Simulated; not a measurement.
# GaN (gallium nitride), Ga35CN36 defect cell: relaxing cell and atoms, relaxing the atoms and phonons, part 2 of 2

Aim: for GaN (gallium nitride), Ga35CN36 defect cell, 3 runs in a chain (relaxing cell and atoms, relaxing the atoms and phonons).

DFT PBE, scalar-relativistic, plane waves, PAW. The steps go on from the part before.

## 3. Relaxing the atoms: Ga35CN36 defect cell, charge +1

It takes the final geometry of step 2: a supercell is built; atom 1 becomes C.

input.yaml reads:

```yaml
crystal:
  lattice:
    - [9.6540047096, 0.0, 0.0]
    - [-4.8270023548, 8.3606133268, 0.0]
    - [0.0, 0.0, 10.4860478329]
  atoms:
    - { symbol: C, position: [0.111111111, 0.2222222223, 2.2837e-05] }
    - { symbol: Ga, position: [0.111111111, 0.2222222223, 0.500022837] }
    - { symbol: Ga, position: [0.111111111, 0.5555555557, 2.2837e-05] }
    - { symbol: Ga, position: [0.111111111, 0.5555555557, 0.500022837] }
    - { symbol: Ga, position: [0.111111111, 0.888888889, 2.2837e-05] }
    - { symbol: Ga, position: [0.111111111, 0.888888889, 0.500022837] }
    - { symbol: Ga, position: [0.4444444443, 0.2222222223, 2.2837e-05] }
    - { symbol: Ga, position: [0.4444444443, 0.2222222223, 0.500022837] }
    - { symbol: Ga, position: [0.4444444443, 0.5555555557, 2.2837e-05] }
    - { symbol: Ga, position: [0.4444444443, 0.5555555557, 0.500022837] }
    - { symbol: Ga, position: [0.4444444443, 0.888888889, 2.2837e-05] }
    - { symbol: Ga, position: [0.4444444443, 0.888888889, 0.500022837] }
    - { symbol: Ga, position: [0.7777777777, 0.2222222223, 2.2837e-05] }
    - { symbol: Ga, position: [0.7777777777, 0.2222222223, 0.500022837] }
    - { symbol: Ga, position: [0.7777777777, 0.5555555557, 2.2837e-05] }
    - { symbol: Ga, position: [0.7777777777, 0.5555555557, 0.500022837] }
    - { symbol: Ga, position: [0.7777777777, 0.888888889, 2.2837e-05] }
    - { symbol: Ga, position: [0.7777777777, 0.888888889, 0.500022837] }
    - { symbol: Ga, position: [0.2222222223, 0.111111111, 0.250022837] }
    - { symbol: Ga, position: [0.2222222223, 0.111111111, 0.750022837] }
    - { symbol: Ga, position: [0.2222222223, 0.4444444443, 0.250022837] }
    - { symbol: Ga, position: [0.2222222223, 0.4444444443, 0.750022837] }
    - { symbol: Ga, position: [0.2222222223, 0.7777777777, 0.250022837] }
    - { symbol: Ga, position: [0.2222222223, 0.7777777777, 0.750022837] }
    - { symbol: Ga, position: [0.5555555557, 0.111111111, 0.250022837] }
    - { symbol: Ga, position: [0.5555555557, 0.111111111, 0.750022837] }
    - { symbol: Ga, position: [0.5555555557, 0.4444444443, 0.250022837] }
    - { symbol: Ga, position: [0.5555555557, 0.4444444443, 0.750022837] }
    - { symbol: Ga, position: [0.5555555557, 0.7777777777, 0.250022837] }
    - { symbol: Ga, position: [0.5555555557, 0.7777777777, 0.750022837] }
    - { symbol: Ga, position: [0.888888889, 0.111111111, 0.250022837] }
    - { symbol: Ga, position: [0.888888889, 0.111111111, 0.750022837] }
    - { symbol: Ga, position: [0.888888889, 0.4444444443, 0.250022837] }
    - { symbol: Ga, position: [0.888888889, 0.4444444443, 0.750022837] }
    - { symbol: Ga, position: [0.888888889, 0.7777777777, 0.250022837] }
    - { symbol: Ga, position: [0.888888889, 0.7777777777, 0.750022837] }
    - { symbol: "N", position: [0.111111111, 0.2222222223, 0.188377163] }
    - { symbol: "N", position: [0.111111111, 0.2222222223, 0.688377163] }
    - { symbol: "N", position: [0.111111111, 0.5555555557, 0.188377163] }
    - { symbol: "N", position: [0.111111111, 0.5555555557, 0.688377163] }
    - { symbol: "N", position: [0.111111111, 0.888888889, 0.188377163] }
    - { symbol: "N", position: [0.111111111, 0.888888889, 0.688377163] }
    - { symbol: "N", position: [0.4444444443, 0.2222222223, 0.188377163] }
    - { symbol: "N", position: [0.4444444443, 0.2222222223, 0.688377163] }
    - { symbol: "N", position: [0.4444444443, 0.5555555557, 0.188377163] }
    - { symbol: "N", position: [0.4444444443, 0.5555555557, 0.688377163] }
    - { symbol: "N", position: [0.4444444443, 0.888888889, 0.188377163] }
    - { symbol: "N", position: [0.4444444443, 0.888888889, 0.688377163] }
    - { symbol: "N", position: [0.7777777777, 0.2222222223, 0.188377163] }
    - { symbol: "N", position: [0.7777777777, 0.2222222223, 0.688377163] }
    - { symbol: "N", position: [0.7777777777, 0.5555555557, 0.188377163] }
    - { symbol: "N", position: [0.7777777777, 0.5555555557, 0.688377163] }
    - { symbol: "N", position: [0.7777777777, 0.888888889, 0.188377163] }
    - { symbol: "N", position: [0.7777777777, 0.888888889, 0.688377163] }
    - { symbol: "N", position: [0.2222222223, 0.111111111, 0.438377163] }
    - { symbol: "N", position: [0.2222222223, 0.111111111, 0.938377163] }
    - { symbol: "N", position: [0.2222222223, 0.4444444443, 0.438377163] }
    - { symbol: "N", position: [0.2222222223, 0.4444444443, 0.938377163] }
    - { symbol: "N", position: [0.2222222223, 0.7777777777, 0.438377163] }
    - { symbol: "N", position: [0.2222222223, 0.7777777777, 0.938377163] }
    - { symbol: "N", position: [0.5555555557, 0.111111111, 0.438377163] }
    - { symbol: "N", position: [0.5555555557, 0.111111111, 0.938377163] }
    - { symbol: "N", position: [0.5555555557, 0.4444444443, 0.438377163] }
    - { symbol: "N", position: [0.5555555557, 0.4444444443, 0.938377163] }
    - { symbol: "N", position: [0.5555555557, 0.7777777777, 0.438377163] }
    - { symbol: "N", position: [0.5555555557, 0.7777777777, 0.938377163] }
    - { symbol: "N", position: [0.888888889, 0.111111111, 0.438377163] }
    - { symbol: "N", position: [0.888888889, 0.111111111, 0.938377163] }
    - { symbol: "N", position: [0.888888889, 0.4444444443, 0.438377163] }
    - { symbol: "N", position: [0.888888889, 0.4444444443, 0.938377163] }
    - { symbol: "N", position: [0.888888889, 0.7777777777, 0.438377163] }
    - { symbol: "N", position: [0.888888889, 0.7777777777, 0.938377163] }
total_charge: 1
scf:
  occupations: { method: fixed }
output:
  forces: true
  stress: false
  eigenvalues: true
hamiltonian:
  xc: pbe
kpoints:
  mp_grid: { grid: [2, 2, 2] }
basis:
  ecutwfc: 480
relax:
  f_tol: 0.003
  max_steps: 50
```

Command:

```bash
$ dft run input.yaml --threads 16 --pin off --max-ram 24576MiB --backend cpu --events-out ev --progress --plain --runs-dir out
```

Standard output (excerpt; [...] marks lines left out):

```text
Warning: RAYON_NUM_THREADS=16 ignored (pool sized by the plan → 16); use --threads N
[...]
Pseudopotentials: kind: paw
Pseudopotential: C, paw, valence charge 4, recommended cutoff 420 eV (normal), C.paw
Pseudopotential: Ga, paw, valence charge 13, recommended cutoff 420 eV (normal), Ga.paw
Pseudopotential: N, paw, valence charge 5, recommended cutoff 420 eV (normal), N.paw
Functional definition: PBE
[...]
Crystal: 72 atoms, lattice volume = 846.365 Å³
Basis set: ecut = 480 eV, 20209 PW (Γ), exchange–correlation on 144×144×150 points (8 copies of the dense FFT grid, shifted against one another)
Bands: 391, of which v1, the nominal top of the filled ones, is band 319 counted from 1 (318 counted from 0)
Symmetry: 6 space group operations
Space group: P3m1 (ITA 156), of the structure as read, at distance tolerance 9.5e-5 Å
k-points: 4 of 8
[...]
    - { symbol: N, position: [0.5558285173928756, 0.11165703478575122, 0.43968930654953] }
    - { symbol: N, position: [0.556067142091432, 0.11213428418286397, 0.9397246372411445] }
    - { symbol: N, position: [0.555054371297409, 0.4441938523153712, 0.44010077482584364] }
    - { symbol: N, position: [0.556647298158932, 0.44499031574613274, 0.9376343274019876] }
    - { symbol: N, position: [0.5558285173928756, 0.7775048159404578, 0.43968930654953] }
    - { symbol: N, position: [0.5560671420914319, 0.7772661912419012, 0.9397246372411445] }
    - { symbol: N, position: [0.8910383440001831, 0.1121858386667584, 0.4312841325039302] }
    - { symbol: N, position: [0.9321703334358219, 0.1327518333845778, 0.9497126312307886] }
    - { symbol: N, position: [0.889139481017962, 0.4441938523153712, 0.44010077482584364] }
    - { symbol: N, position: [0.8883430175872005, 0.44499031574613274, 0.9376343274019876] }
    - { symbol: N, position: [0.8891394810179621, 0.7782789620359244, 0.44010077482584364] }
    - { symbol: N, position: [0.8883430175872006, 0.7766860351744013, 0.9376343274019876] }
```

It took 3.5 min on 16 threads of Arm Neoverse N1, shared host; peak memory 7.4 GiB.

Step by step:

```
step  energy from step 1 (eV/cell)  largest force component (eV/Å)
   1                        0.0000                          2.9304
   2                       -1.8901                          2.7397
   3                       -3.2073                          0.3860
   4                       -3.2496                          0.6758
   5                       -3.3085                          0.0853
   6                       -3.3095                          0.0404
   7                       -3.3097                          0.0190
   8                       -3.3097                          0.0023
   9                       -3.3097                          0.0023
```

Step 1 is the start.

## 4. Phonons

It takes the final geometry of step 3.

input.yaml reads:

```yaml
crystal:
  lattice:
    - [9.6540047096, 0.0, 0.0]
    - [-4.8270023548, 8.3606133268, 0.0]
    - [0.0, 0.0, 10.4860478329]
  atoms:
    - { symbol: C, position: [0.1111111111, 0.2222222222, -2.15741e-05] }
    - { symbol: Ga, position: [0.1111111111, 0.2222222222, 0.4954280777] }
    - { symbol: Ga, position: [0.106582912, 0.5487051356, 0.0017332936] }
    - { symbol: Ga, position: [0.112111113, 0.5542979502, 0.4999246904] }
    - { symbol: Ga, position: [0.106582912, 0.8912111098, 0.0017332936] }
    - { symbol: Ga, position: [0.112111113, 0.8911464962, 0.4999246904] }
    - { symbol: Ga, position: [0.4421222236, 0.2267504213, 0.0017332936] }
    - { symbol: Ga, position: [0.4421868372, 0.2212222203, 0.4999246904] }
    - { symbol: Ga, position: [0.4421222236, 0.5487051356, 0.0017332936] }
    - { symbol: Ga, position: [0.4421868372, 0.5542979502, 0.4999246904] }
    - { symbol: Ga, position: [0.4444444444, 0.8888888889, 0.0016542043] }
    - { symbol: Ga, position: [0.4444444444, 0.8888888889, 0.5008355566] }
    - { symbol: Ga, position: [0.7846281977, 0.2267504213, 0.0017332936] }
    - { symbol: Ga, position: [0.7790353831, 0.2212222203, 0.4999246904] }
    - { symbol: Ga, position: [0.7777777778, 0.5555555556, 0.0012484035] }
    - { symbol: Ga, position: [0.7777777778, 0.5555555556, 0.500810274] }
    - { symbol: Ga, position: [0.7846281977, 0.8912111098, 0.0017332936] }
    - { symbol: Ga, position: [0.7790353831, 0.8911464962, 0.4999246904] }
    - { symbol: Ga, position: [0.2215670454, 0.1117662879, 0.2411332182] }
    - { symbol: Ga, position: [0.2181878054, 0.1151455279, 0.7532580534] }
    - { symbol: Ga, position: [0.2215670454, 0.4431340909, 0.2411332182] }
    - { symbol: Ga, position: [0.2181878054, 0.4363756108, 0.7532580534] }
    - { symbol: Ga, position: [0.2224916555, 0.7779124944, 0.2510426308] }
    - { symbol: Ga, position: [0.2227008676, 0.7780171005, 0.7504781368] }
    - { symbol: Ga, position: [0.5554208389, 0.1108416779, 0.2510426308] }
    - { symbol: Ga, position: [0.5553162329, 0.1106324658, 0.7504781368] }
    - { symbol: Ga, position: [0.5559729998, 0.4446531666, 0.2521004541] }
    - { symbol: Ga, position: [0.5553980227, 0.444365678, 0.7493104051] }
    - { symbol: Ga, position: [0.5554208389, 0.7779124944, 0.2510426308] }
    - { symbol: Ga, position: [0.5553162329, 0.7780171005, 0.7504781368] }
    - { symbol: Ga, position: [0.8901992425, 0.1117662879, 0.2411332182] }
    - { symbol: Ga, position: [0.8969577225, 0.1151455279, 0.7532580534] }
    - { symbol: Ga, position: [0.8886801667, 0.4446531666, 0.2521004541] }
    - { symbol: Ga, position: [0.8889676553, 0.444365678, 0.7493104051] }
    - { symbol: Ga, position: [0.8886801667, 0.7773603335, 0.2521004541] }
    - { symbol: Ga, position: [0.8889676553, 0.7779353107, 0.7493104051] }
    - { symbol: "N", position: [0.1111111111, 0.2222222222, 0.1512744058] }
    - { symbol: "N", position: [0.1111111111, 0.2222222222, 0.6822672868] }
    - { symbol: "N", position: [0.1103049016, 0.5556093547, 0.1881529812] }
    - { symbol: "N", position: [0.1128838877, 0.5538563416, 0.6910835249] }
    - { symbol: "N", position: [0.1103049016, 0.8880288802, 0.1881529812] }
    - { symbol: "N", position: [0.1128838877, 0.8923608795, 0.6910835249] }
    - { symbol: "N", position: [0.4453044532, 0.2230284318, 0.1881529812] }
    - { symbol: "N", position: [0.4409724539, 0.2204494456, 0.6910835249] }
    - { symbol: "N", position: [0.4453044532, 0.5556093547, 0.1881529812] }
    - { symbol: "N", position: [0.4409724539, 0.5538563416, 0.6910835249] }
    - { symbol: "N", position: [0.4444444444, 0.8888888889, 0.1896670114] }
    - { symbol: "N", position: [0.4444444444, 0.8888888889, 0.6891527958] }
    - { symbol: "N", position: [0.7777239786, 0.2230284318, 0.1881529812] }
    - { symbol: "N", position: [0.7794769918, 0.2204494456, 0.6910835249] }
    - { symbol: "N", position: [0.7777777778, 0.5555555556, 0.1895856444] }
    - { symbol: "N", position: [0.7777777778, 0.5555555556, 0.6887248484] }
    - { symbol: "N", position: [0.7777239786, 0.8880288802, 0.1881529812] }
    - { symbol: "N", position: [0.7794769918, 0.8923608795, 0.6910835249] }
    - { symbol: "N", position: [0.2211474947, 0.1121858387, 0.4312841325] }
    - { symbol: "N", position: [0.2005814999, 0.1327518334, 0.9497126312] }
    - { symbol: "N", position: [0.2211474947, 0.4422949893, 0.4312841325] }
    - { symbol: "N", position: [0.2005814999, 0.4011629999, 0.9497126312] }
    - { symbol: "N", position: [0.2216762985, 0.7775048159, 0.4396893065] }
    - { symbol: "N", position: [0.2211990492, 0.7772661912, 0.9397246372] }
    - { symbol: "N", position: [0.5558285174, 0.1116570348, 0.4396893065] }
    - { symbol: "N", position: [0.5560671421, 0.1121342842, 0.9397246372] }
    - { symbol: "N", position: [0.5550543713, 0.4441938523, 0.4401007748] }
    - { symbol: "N", position: [0.5566472982, 0.4449903157, 0.9376343274] }
    - { symbol: "N", position: [0.5558285174, 0.7775048159, 0.4396893065] }
    - { symbol: "N", position: [0.5560671421, 0.7772661912, 0.9397246372] }
    - { symbol: "N", position: [0.891038344, 0.1121858387, 0.4312841325] }
    - { symbol: "N", position: [0.9321703334, 0.1327518334, 0.9497126312] }
    - { symbol: "N", position: [0.889139481, 0.4441938523, 0.4401007748] }
    - { symbol: "N", position: [0.8883430176, 0.4449903157, 0.9376343274] }
    - { symbol: "N", position: [0.889139481, 0.778278962, 0.4401007748] }
    - { symbol: "N", position: [0.8883430176, 0.7766860352, 0.9376343274] }
total_charge: 1
scf:
  occupations: { method: fixed }
output:
  eigenvalues: true
hamiltonian:
  xc: pbe
kpoints:
  mp_grid: { grid: [2, 2, 2] }
basis:
  ecutwfc: 480
phonons:
  method: fd
  supercell: [1, 1, 1]
  amplitude: 0.015
  eigenvectors: true
  displaced_sites: [0, 2, 4, 6, 8, 12, 16, 18, 19, 20, 21, 30, 31, 36, 37, 55, 57, 67]
```

Command:

```bash
$ dft run input.yaml --threads 16 --pin off --max-ram 24576MiB --backend cpu --events-out ev --progress --plain --runs-dir out
```

Standard output (excerpt; [...] marks lines left out):

```text
Warning: RAYON_NUM_THREADS=16 ignored (pool sized by the plan → 16); use --threads N
[...]
[... 5 set-up lines as earlier in the session ...]
[...]
Crystal: 72 atoms, lattice volume = 846.365 Å³
Basis set: ecut = 480 eV, 20209 PW (Γ), exchange–correlation on 144×144×150 points (8 copies of the dense FFT grid, shifted against one another)
Bands: 391, of which v1, the nominal top of the filled ones, is band 319 counted from 1 (318 counted from 0)
[... 1 set-up line as earlier in the session ...]
k-points: 4 of 8
[...]
--- Band table (eV) ---
[...]
--- Phonons: 24 displaced members + reference (amplitude 0.015 Å, Σ member SCF iterations 186) ---
  symmetry images taken by strict's conditions (phonons.symmetry_images: auto; settled by no image being taken that strict refuses)
  force constants formed among 18 of 72 sites (C 0, Ga 2, Ga 4, Ga 6, Ga 8, Ga 12, Ga 16, Ga 18, Ga 19, Ga 20, Ga 21, Ga 30, Ga 31, N 36, N 37, N 55, N 57, N 67); the other 54 at rest. The modes move the named sites alone.
  the frequencies, the zero-point energy and the sums are of the block with the acoustic sum rule laid on its rows. Row sums over every site: 2.9e-4 eV/Å² at the most
  transpose residual: 2.8e-3 eV/Å²
  largest component of a force at the reference: 2.4e-3 eV/Å on a named site, 1.2e-3 eV/Å on a site at rest
[...]
  unstable modes among the named sites: 0
[...]
  zero-point energy: 1.142426 eV/cell   skipped modes (ω ≤ 0): 0
  not written: the harmonic force-constant file, the file of eigenvectors (these modes' are written with the force constants), the density of states and the dispersion, which are of every site
```

Run time: 15 min. Hardware: 16 threads of Arm Neoverse N1, shared host; peak memory 13 GiB.

## 5. The runs side by side

This closing draws on all 2 parts.

| step | system | k mesh | energy (eV) | gap on the mesh (eV) | time |
| --- | --- | --- | --- | --- | --- |
| 2 | GaN (gallium nitride) | 8×8×5 | -8335.850 | 1.71 | 4.6 s |
| 3 | Ga35CN36 defect cell | 2×2×2 | -146518.971 | 1.54 | 3.5 min |

Totals of different systems or levels have different zeros; only balanced differences at one level mean anything.

| quantity | value |
| --- | --- |
| relaxed cell, step 2 | a = 3.218 Å, b = 3.218 Å, c = 5.243 Å, α = 90.00°, β = 90.00°, γ = 120.00° |
| local modes (step 4) | 577, 577, 619, 619, 619, 676, 755, 755, 768 cm⁻¹ |

What this shows: The modes of step 4 move 18 of the 72 atoms alone, the rest held, so they are local, harmonic estimates and the soft ones are least sound. A measured lattice constant a of GaN is 3.189 Å (quoted in “Vacancy defect in bulk and at (10\overline10) surface of GaN: A combined first-principles theoretical and experimental analysis”, 2017, arxiv:1710.05670); the calculated 3.218 Å misses it by +0.9 %. 2 values of this kind are on record in papers (3.186 to 3.189 Å); this one was drawn at random among those near their median. Measured lattice constant c of GaN: 5.186 Å (quoted in “Vacancy defect in bulk and at (10\overline10) surface of GaN: A combined first-principles theoretical and experimental analysis”, 2017, arxiv:1710.05670). This calculation gives 5.243 Å (+1.1 %). 2 values of this kind are on record in papers (5.186 to 5.189 Å); this one was drawn at random among those near their median. That is the cell relaxed with PBE, without thermal expansion or zero-point motion.

These are semilocal Kohn-Sham gaps, which aren't the measured quantity. Such gaps usually fall short of the measured ones.
